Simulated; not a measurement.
The system is CuO (Tenorite).

```
Cu O
1.0
     2.34185   -1.71130    0.00000
     2.34185    1.71130    0.00000
    -0.85003    0.00000    5.05787
Cu O
2 2
Direct
  0.50000 0.00000 0.50000
  0.00000 0.50000 0.00000
  0.41840 0.58160 0.75000
  0.58160 0.41840 0.25000
```

| Property | Result |
| --- | --- |
| Program | unnamed code |
| Task | relaxation of cell and atoms |
| Functional | r2SCAN |
| Dispersion | rVV10 |
| Potentials or basis | built-in PAW |
| Cutoff | 500 eV (not typed: the program's choice for these potentials) |
| k mesh | 10 × 10 × 5 |
| Occupations | fermi-dirac, width 0.05 eV |
| Spin | no spin polarisation |

At the start: volume 10.13 Å³/atom.

Problem. Where does the relaxation end?

Solution. It ends after 15 steps and the volume is 10.61 Å³/atom (+4.7 %); space group P4_2/mmc (No. 131, to 0.05 Å).

Step by step:
```tsv
step	energy change (eV)	largest force (eV/Å)	volume (Å³)
1	0.0000	0.2817	40.54
2	-0.0129	0.2261	40.44
3	-0.0422	0.0711	40.77
4	-0.0515	0.0816	41.17
5	-0.0697	0.0061	41.95
6	-0.0725	0.0050	42.06
7	-0.0745	0.0029	42.32
8	-0.0747	0.0011	42.30
9	-0.0747	0.0003	42.34
10	-0.0748	0.0001	42.30
11	-0.0820	0.0004	42.30
12	-0.0839	0.0010	42.41
13	-0.0846	0.0032	42.47
14	-0.0846	0.0001	42.46
15	-0.0849	0.0000	42.46
```

Final structure:
```cif
data_structure
_symmetry_space_group_name_H-M 'P 1'
_symmetry_Int_Tables_number 1
_cell_length_a 2.8791
_cell_length_b 2.8791
_cell_length_c 5.1222
_cell_angle_alpha 90.005
_cell_angle_beta 90.005
_cell_angle_gamma 89.725
_cell_volume 42.46
loop_
_atom_site_label
_atom_site_type_symbol
_atom_site_fract_x
_atom_site_fract_y
_atom_site_fract_z
_atom_site_occupancy
Cu1 Cu 0.50000 0.00000 0.50000 1
Cu2 Cu 0.00000 0.50000 0.00000 1
O1 O 0.49996 0.50004 0.75000 1
O2 O 0.50004 0.49996 0.25000 1
```

Caveat: the plane-wave basis is chosen anew once the cell has moved, so the energies of steps on either side of that aren't comparable; the run has no spin polarisation; the PAW data sets come from PBE, with cores solved anew for the run's functional, which leaves a small shift of forces and pressure.

Run time: the run behind this (4 atoms in its input) needed 4 min of wall time on 2 threads of Arm Neoverse V1, with a peak memory of 0.6 GiB. Command: `dft run input.yaml --threads 2 --pin off --max-ram 5632MiB --backend cpu --events-out ev --progress --plain --runs-dir out`. The host was shared with other jobs. The program was a development build.
